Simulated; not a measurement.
Here is a calculation.

File input.yaml:

```yaml
crystal:
  lattice:
    - [2.99455485, 0.0, 0.0]
    - [0.0, 2.99455485, 0.0]
    - [0.0, 0.0, 2.99455485]
  atoms:
    - { symbol: Ir, position: [0.5, 0.5, 0.5] }
    - { symbol: Al, position: [0.0, 0.0, 0.0] }
hamiltonian:
  xc: pbesol
  pseudopotentials: { kind: paw }
  dispersion: d3bjatm
kpoints:
  mp_grid: { grid: [9, 9, 9] }
scf:
  occupations: { method: fermi_dirac, width: 0.05 }
output:
  forces: true
  stress: true
  eigenvalues: true
relax:
  f_tol: 0.01
  max_steps: 40
  cell: { stress_tol: 0.05 }
```

Potentials or basis: built-in PAW.

Run with:

```sh
$ dft run input.yaml --threads 2 --pin off --max-ram 5632MiB --backend cpu --events-out ev --progress --plain --runs-dir out
```

(1) What does it give for the band gap on the k mesh?

(2) Predict the relaxed volume.

(3) Estimate the space group after relaxing (to 0.05 Å).

Results:

(1) none (metal or under the smearing width).

(2) 13.07 Å³/atom.

(3) Pm-3m (No. 221).

Caveat: pairwise dispersion overbinds metals, which lowers pressure and volume; the PAW data sets come from PBE, with cores solved anew for the run's functional, which leaves a small shift of forces and pressure.

Cost: the run behind this (2 atoms in its input) took 3.3 s of wall time on 2 threads of Arm Neoverse V2, with a peak memory of 0.29 GiB. The host was shared, and the program was a development build.
